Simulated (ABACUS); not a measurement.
# InP (F-43m) in ABACUS: notebook, part 2 of 2

ABACUS 3.10.1.

## (3) Single point, PBE

Contents of INPUT:

```
INPUT_PARAMETERS
suffix              InP
calculation         scf
basis_type          lcao
pseudo_dir          ./
orbital_dir         ./
symmetry            1
dft_functional      pbe
ecutwfc             100
pseudo_rcut         10
nspin               1
nbands              13
ks_solver           genelpa
smearing_method     fd
smearing_sigma      0.00367493
scf_thr             1e-07
scf_nmax            100
mixing_type         broyden
mixing_beta         0.7
cal_force           1
cal_stress          1
out_mul             1
out_chg             1
out_pot             2
out_elf             1
```

Contents of STRU:

```
ATOMIC_SPECIES
In 114.8180 In.upf
P 30.9738 P.upf

NUMERICAL_ORBITAL
In_confined-atom_8au_2s2p2d.orb
P_confined-atom_7au_2s2p1d.orb

LATTICE_CONSTANT
1.8897261246

LATTICE_VECTORS
0.0000000000 2.9305000000 2.9305000000
2.9305000000 0.0000000000 2.9305000000
2.9305000000 2.9305000000 0.0000000000

ATOMIC_POSITIONS
Direct

In
0.0
1
0.0000000000 0.0000000000 0.0000000000 1 1 1

P
0.0
1
0.7500000000 0.7500000000 0.7500000000 1 1 1
```

Contents of KPT:

```
K_POINTS
0
Gamma
8 8 8 0 0 0
```

Potentials or basis: PseudoDojo NC SR 0.4.1 PBE standard, DZP LCAO (the cutoffs set its grid).

Command:

```sh
> OMP_NUM_THREADS=1 mpirun -np 4 abacus > log
```

running log:

```text
ABACUS v3.10.1

               Atomic-orbital Based Ab-initio Computation at UStc

 ------------------------------------------------------------------------------------

 READING GENERAL INFORMATION
                           global_out_dir = OUT.InP/
                           global_in_card = INPUT
                               pseudo_dir = ./
[... 8 lines left out ...]

 READING ATOM TYPE 1
                               atom label = In
                      L=0, number of zeta = 2
                      L=1, number of zeta = 2
                      L=2, number of zeta = 2
             number of atom for this type = 1

 READING ATOM TYPE 2
                               atom label = P
                      L=0, number of zeta = 2
                      L=1, number of zeta = 2
                      L=2, number of zeta = 1
             number of atom for this type = 1

                        TOTAL ATOM NUMBER = 2
DIRECT COORDINATES
    atom                   x                   y                   z     mag                  vx                  vy                  vz
taud_In1            0.0000000000        0.0000000000        0.0000000000  0.0000        0.0000000000        0.0000000000        0.0000000000
taud_P1            0.7500000000        0.7500000000        0.7500000000  0.0000        0.0000000000        0.0000000000        0.0000000000

                          Volume (Bohr^3) = 339.666
                             Volume (A^3) = 50.3332

 Lattice vectors: (Cartesian coordinate: in unit of a_0)
                   +0             +2.9305             +2.9305
              +2.9305                  +0             +2.9305
              +2.9305             +2.9305                  +0
 Reciprocal vectors: (Cartesian coordinate: in unit of 2 pi/a_0)
            -0.170619           +0.170619           +0.170619
            +0.170619           -0.170619           +0.170619
            +0.170619           +0.170619           -0.170619
 The esolver type has been set to : ksdft_lcao

                PAO radial cut off (Bohr) = 10

 Read in pseudopotential file is In.upf
                     pseudopotential type = NC
          exchange-correlation functional = PBE
                 nonlocal core correction = 1
                        valence electrons = 13
                                     lmax = 2
                           number of zeta = 3
[... 7 lines left out ...]
                PAO radial cut off (Bohr) = 10

 Read in pseudopotential file is P.upf
                     pseudopotential type = NC
          exchange-correlation functional = PBE
                 nonlocal core correction = 1
                        valence electrons = 5
                                     lmax = 2
                           number of zeta = 2
                     number of projectors = 6
                           L of projector = 0
                           L of projector = 0
                           L of projector = 1
                           L of projector = 1
                           L of projector = 2
                           L of projector = 2
     initial pseudo atomic orbital number = 13

 SETUP THE ELECTRONS NUMBER
            electron number of element In = 13
      total electron number of element In = 13
             electron number of element P = 5
       total electron number of element P = 5
            AUTOSET number of electrons:  = 18
                           occupied bands = 9
                                   NLOCAL = 31
                                   NBANDS = 13
                                   NBANDS = 13
[... 138 lines left out ...]
[... stars of the k points ...]

[... K-POINTS CARTESIAN COORDINATES: 29 rows ...]

[... K-POINTS DIRECT COORDINATES: 29 rows ...]

 SETUP PLANE WAVES FOR WAVE FUNCTIONS
     energy cutoff for wavefunc (unit:Ry) = 100
              fft grid for wave functions = [ 50, 50, 50 ]
                    number of plane waves = 7239
                         number of sticks = 499

 PARALLEL PW FOR WAVE FUNCTIONS
     PROC   COLUMNS(POT)             PW
        1            125           1811
        2            125           1811
        3            124           1808
        4            125           1809
 --------------- sum -------------------
        4            499           7239

 SET NONLOCAL PSEUDOPOTENTIAL PROJECTORS
[... 6 lines left out ...]

 SETUP SEARCHING RADIUS FOR PROGRAM TO SEARCH ADJACENT ATOMS
                  longest orb rcut (Bohr) = 8
   longest nonlocal projector rcut (Bohr) = 2.42
                     search radius (Bohr) = 20.8
              searching radius is (Bohr)) = 20.8
         searching radius unit is (Bohr)) = 1.89
                         PeriodicBoundary = 1
                        Radius(unit:lat0) = 11
                                   glayer = [ 5, 5, 5 ]
                             glayer_minus = [ 4, 4, 4 ]

Find the coordinate range of the input atom(unit:lat0).
                                  min_tau = [ -23.4, -23.4, -23.4 ]
                                  max_tau = [ 27.8, 27.8, 27.8 ]
                                BoxNumber = [ 9, 9, 9 ]

 SETUP EXTENDED REAL SPACE GRID FOR GRID INTEGRATION
                          real space grid = [ 50, 50, 50 ]
                 big cell numbers in grid = [ 10, 10, 10 ]
             meshcell numbers in big cell = [ 5, 5, 5 ]
                        extended fft grid = [ 13, 13, 13 ]
                dimension of extened grid = [ 37, 37, 37 ]
                            UnitCellTotal = 125
              Atom number in sub-FFT-grid = 2
    Local orbitals number in sub-FFT-grid = 31
                                ParaV.nnr = 18838
                                 init_chg = atomic

 LCAO ALGORITHM --------------- ION=   1  ELEC=   1--------------------------------

 Density error is 0.07674560427
----------------------------------------------------------
     Energy           Rydberg                 eV
----------------------------------------------------------
 E_KohnSham     -146.7450951534      -1996.5694476384
 E_Harris       -147.7074041301      -2009.6623329583
 E_Fermi        0.5211387143         7.0904559632
----------------------------------------------------------
[... 69 lines left out ...]
 Density error is 9.99160671153e-08
----------------------------------------------------------
     Energy           Rydberg                 eV
----------------------------------------------------------
 E_KohnSham     -146.7716612108      -1996.9308973931
 E_KS(sigma->0) -146.7716611893      -1996.9308971003
 E_Harris       -146.7716611099      -1996.9308960196
 E_band         -3.6981060626        -50.3153142604
 E_one_elec     -49.6105423606       -674.9860569748
 E_Hartree      36.7867631148        500.5095893381
 E_xc           -44.2274777245       -601.7457052207
 E_Ewald        -89.7204041976       -1220.7087239503
 E_entropy(-TS) -0.0000000430        -0.0000005855
 E_descf        0.0000000000         0.0000000000
 E_exx          0.0000000000         0.0000000000
 E_Fermi        0.5639744686         7.6732662990
----------------------------------------------------------

 charge density convergence is achieved
 final etot is -1996.9308974 eV
 EFERMI = 7.673266299 eV
The vacuum level is 9.7267704272 eV

 STATE ENERGY(eV) AND OCCUPATIONS    NSPIN == 1
 1/29 kpoint (Cartesian) = 0.0000 0.0000 0.0000 (1439 pws)
       1       -7.13791     0.00390625
       2       -7.13791     0.00390625
       3       -7.13791     0.00390625
       4       -6.98606     0.00390625
       5       -6.98606     0.00390625
       6       -4.32525     0.00390625
       7        7.16587     0.00390610
       8        7.16587     0.00390610
       9        7.16587     0.00390610
      10        8.11745    5.41478e-07
      11        11.2643    2.51302e-34
      12        11.2643    2.51302e-34
      13        11.2643    2.51302e-34
[... 61 lines left out ...]
 6/29 kpoint (Cartesian) = 0.0000 0.0000 0.042655 (1440 pws)
       1       -7.16843      0.0234375
       2       -7.12316      0.0234375
       3       -7.12316      0.0234375
       4       -6.99203      0.0234375
       5       -6.98059      0.0234375
       6       -4.09812      0.0234375
       7        5.63358      0.0234375
       8        6.64853      0.0234375
       9        6.64853      0.0234375
      10        9.57712    6.81118e-19
      11        10.6782    1.85832e-28
      12        12.0313    3.28352e-40
      13        12.0313    3.28352e-40

[... levels at 23 further k points ...]

 correction force for each atom along direction 1 is 0.0172229
 correction force for each atom along direction 2 is 0.00238360
 correction force for each atom along direction 3 is -0.000399628
------------------------------------------------------------------------------------------
 TOTAL-FORCE (eV/Angstrom)
------------------------------------------------------------------------------------------
                       In1         0.0000000000         0.0000000000         0.0000000000
                        P1         0.0000000000         0.0000000000         0.0000000000
------------------------------------------------------------------------------------------

----------------------------------------------------------------
 TOTAL-STRESS (KBAR)
----------------------------------------------------------------
        41.2059145105        -0.0000000000        -0.0000000000
         0.0000000000        41.2059145105         0.0000000000
         0.0000000000        -0.0000000000        41.2059145105
----------------------------------------------------------------
 TOTAL-PRESSURE: 41.205915 KBAR

 --------------------------------------------
 !FINAL_ETOT_IS -1996.9308973930828870 eV
 --------------------------------------------
```

Results:

```yaml
Free_energy: -1996.9309 eV
Pressure: 4.1 GPa
Band_gap_on_the_k_mesh: 0.95 eV, direct
```

Levels at points of the mesh, in eV from the valence-band top:
```
           k point  band 6  band 7  band 8  band 9  band 10  band 11  band 12  band 13
(0.00, 0.00, 0.00)  -11.49    0.00    0.00    0.00     0.95     4.10     4.10     4.10
(0.50, 0.50, 0.50)   -9.81   -5.76   -0.98   -0.98     1.58     4.81     4.81     7.83
(0.50, 0.50, 0.00)   -9.15   -5.78   -2.34   -2.34     1.78     2.39     9.72     9.72
```

Caveat: the atomic orbitals were generated for these runs and aren't a published set; Mulliken charges move with the basis; spin-orbit coupling is left out, which moves the levels of the heavy elements; the basis of atomic orbitals isn't converged, which shifts pressures, moduli and gaps.

## (4) Single point, PBE (atoms moved at random, drawn with an rms of 0.05 Å)

INPUT is that of step 3.

Edit STRU of step 3 so:

```diff
@@ -22,3 +22,3 @@
 1
-0.0000000000 0.0000000000 0.0000000000 1 1 1
+0.0076490000 -0.0083110000 -0.0119070000 1 1 1
 
@@ -27,2 +27,2 @@
 1
-0.7500000000 0.7500000000 0.7500000000 1 1 1
+0.7554720000 0.7458670000 0.7651810000 1 1 1
```

KPT is that of step 3.

Potentials or basis: PseudoDojo NC SR 0.4.1 PBE standard, DZP LCAO (the cutoffs set its grid).

Command:

```sh
> OMP_NUM_THREADS=1 mpirun -np 4 abacus > log
```

running log:

```text
ABACUS v3.10.1

               Atomic-orbital Based Ab-initio Computation at UStc

 ------------------------------------------------------------------------------------

 READING GENERAL INFORMATION
                           global_out_dir = OUT.InP/
                           global_in_card = INPUT
                               pseudo_dir = ./
[... 8 lines left out ...]

 READING ATOM TYPE 1
                               atom label = In
                      L=0, number of zeta = 2
                      L=1, number of zeta = 2
                      L=2, number of zeta = 2
             number of atom for this type = 1

[... 444 lines left out ...]
       4       -7.00821     0.00781250
       5       -7.00240     0.00781250
       6       -4.15320     0.00781250
       7        5.64577     0.00781250
       8        6.76522     0.00781250
       9        7.16769     0.00781242
      10        9.00836    8.21713e-14
      11        11.3579    3.21088e-34
      12        11.5247    1.14365e-35
      13        11.7756    7.56717e-38

[... levels at 254 further k points ...]

 correction force for each atom along direction 1 is -6.60388e-07
 correction force for each atom along direction 2 is 1.39547e-08
 correction force for each atom along direction 3 is -4.79876e-07
------------------------------------------------------------------------------------------
 TOTAL-FORCE (eV/Angstrom)
------------------------------------------------------------------------------------------
                       In1         0.8475704494         0.6865970174         0.2474811733
                        P1        -0.8475704494        -0.6865970174        -0.2474811733
------------------------------------------------------------------------------------------

----------------------------------------------------------------
 TOTAL-STRESS (KBAR)
----------------------------------------------------------------
        43.6282143458         6.9851560951        23.9437379548
         6.9851560951        44.8806217788        29.7456989043
        23.9437379548        29.7456989043        47.1169786950
----------------------------------------------------------------
 TOTAL-PRESSURE: 45.208605 KBAR

 --------------------------------------------
 !FINAL_ETOT_IS -1996.8670965188644004 eV
 --------------------------------------------
```

stdout:

```text
ABACUS v3.10.1

               Atomic-orbital Based Ab-initio Computation at UStc

%%%%%%%%%%%%%%%%%%%%%%%%%%%%%%%%%%%%%%%%%%%%%%%%%%%%%%%%%%%%%%%%%%%%%%%%%%%%%%%%%%%%%%%%%%%%%%%%%%%%%%%%%
 Warning: the number of valence electrons in pseudopotential > 3 for In: [Kr] 4d10 5s2 5p1
[... 35 lines left out ...]
 TOTAL-STRESS (KBAR)
----------------------------------------------------------------
        43.6282143458         6.9851560951        23.9437379548
         6.9851560951        44.8806217788        29.7456989043
        23.9437379548        29.7456989043        47.1169786950
----------------------------------------------------------------
 TOTAL-PRESSURE: 45.208605 KBAR
```

Hardware: 4 MPI ranks of AMD EPYC 7B13 (Zen 3), shared host.

Results:

```
Free energy            : -1996.8671 eV
Pressure               : 4.5 GPa
Largest force          : 1.118 eV/Å
Band gap on the k mesh : 0.74 eV, direct
Mulliken charges       : In +0.01; P -0.01 e
```

Forces on the atoms (eV/Å):
```
In   0.848  0.687  0.247
P   -0.848 -0.687 -0.247
```

Caveat: the atomic orbitals were generated for these runs and aren't a published set; Mulliken charges move with the basis; spin-orbit coupling is left out, which moves the levels of the heavy elements; the basis of atomic orbitals isn't converged, which shifts pressures, moduli and gaps. A k mesh can miss the band edges.

## (5) Single point, PBE

Edit INPUT of step 4 so:

```diff
@@ -22,4 +22 @@
 out_mul             1
-out_chg             1
-out_pot             2
-out_elf             1
```

Contents of STRU:

```
ATOMIC_SPECIES
In 114.8180 In.upf
P 30.9738 P.upf

NUMERICAL_ORBITAL
In_confined-atom_8au_3s3p3d1f.orb
P_confined-atom_7au_3s3p2d1f.orb

LATTICE_CONSTANT
1.8897261246

LATTICE_VECTORS
0.0000000000 2.9305000000 2.9305000000
2.9305000000 0.0000000000 2.9305000000
2.9305000000 2.9305000000 0.0000000000

ATOMIC_POSITIONS
Direct

In
0.0
1
0.0000000000 0.0000000000 0.0000000000 1 1 1

P
0.0
1
0.7500000000 0.7500000000 0.7500000000 1 1 1
```

KPT is that of step 4.

Potentials or basis: PseudoDojo NC SR 0.4.1 PBE standard, TZDP LCAO (the cutoffs set its grid).

Command:

```sh
> OMP_NUM_THREADS=1 mpirun -np 4 abacus > log
```

Hardware: 4 MPI ranks of AMD EPYC 7B13 (Zen 3), shared host.

Results (log left out):

```yaml
Free_energy: -1997.0903 eV
Pressure: 3.7 GPa
Band_gap_on_the_k_mesh: 0.84 eV, direct
Mulliken_charges: In -0.15; P +0.15 e
```

Levels at points of the mesh, in eV from the valence-band top:
```csv
k point,band 7,band 8,band 9,band 10,band 11,band 12
"(0.00, 0.00, 0.00)",0.00,0.00,0.00,0.84,4.10,4.10
"(0.50, 0.50, 0.50)",-5.74,-0.97,-0.97,1.51,4.81,4.81
"(0.50, 0.50, 0.00)",-5.76,-2.32,-2.32,1.77,2.28,9.28
```

Caveat: the atomic orbitals were generated for these runs and aren't a published set; Mulliken charges move with the basis; spin-orbit coupling is left out, which moves the levels of the heavy elements; the basis of atomic orbitals isn't converged, which shifts pressures, moduli and gaps.

## (6) Overview

| level | potentials or basis | cell | k mesh | cutoff (eV) | SCF threshold on the density | eigensolver | gap on the mesh (eV) | pressure (GPa) |
| --- | --- | --- | --- | --- | --- | --- | --- | --- |
| HCTH407 | unnamed-code NC PBE, plane waves | as given | 6 × 6 × 6 | 966 | 1e-08 | dav | 1.04 | 4.2 |
| PBE | PseudoDojo NC SR 0.4.1 PBE standard, DZP LCAO (the cutoffs set its grid) | as given | 8 × 8 × 8 | 1361 | 1e-07 | genelpa | 0.95 | 4.1 |
| PBE | PseudoDojo NC SR 0.4.1 PBE standard, DZP LCAO (the cutoffs set its grid) | atoms moved at random, drawn with an rms of 0.05 Å | 8 × 8 × 8 | 1361 | 1e-07 | genelpa | 0.74 | 4.5 |
| PBE | PseudoDojo NC SR 0.4.1 PBE standard, TZDP LCAO (the cutoffs set its grid) | as given | 8 × 8 × 8 | 1361 | 1e-07 | genelpa | 0.84 | 3.7 |

Alike in all rows: task single point; no spin polarisation; smearing fermi-dirac 0.05 eV.

Caveats: spin-orbit coupling is left out, which moves the levels of the heavy elements; the atomic orbitals were generated for these runs and aren't a published set (some runs); the basis of atomic orbitals isn't converged, which shifts pressures, moduli and gaps (some runs); the potentials were made for another functional, which shifts forces and pressure (some runs).

Absolute energies hang on the potentials; compare differences alone.

## (7) How close it comes

Step 2. Measured gap of InP: 1.4236 eV (direct; 1.6 K; a printed reference work, data compilation). This calculation gives 1.04 eV (-0.38 eV). Spin-orbit coupling on In is left out. The value is that of HCTH407, without temperature or zero-point motion.

Step 3. Measured gap of InP: 1.4236 eV (direct; 1.6 K; a printed reference work, data compilation). This calculation gives 0.95 eV (-0.47 eV). Spin-orbit coupling on In is left out. The value is that of PBE in an atomic basis (PseudoDojo NC SR 0.4.1 PBE standard, DZP LCAO (the cutoffs set its grid)), whose error adds to the functional's,, without temperature or zero-point motion. Semilocal functionals fall short of measured gaps as a rule.

Step 5. A measured gap of InP is 1.4236 eV (direct; 1.6 K; a printed reference work, data compilation); the calculated 0.84 eV misses it by -0.58 eV. Spin-orbit coupling on In is left out. The value is that of PBE in an atomic basis (PseudoDojo NC SR 0.4.1 PBE standard, TZDP LCAO (the cutoffs set its grid)), whose error adds to the functional's,, without temperature or zero-point motion. Semilocal functionals fall short of measured gaps as a rule.
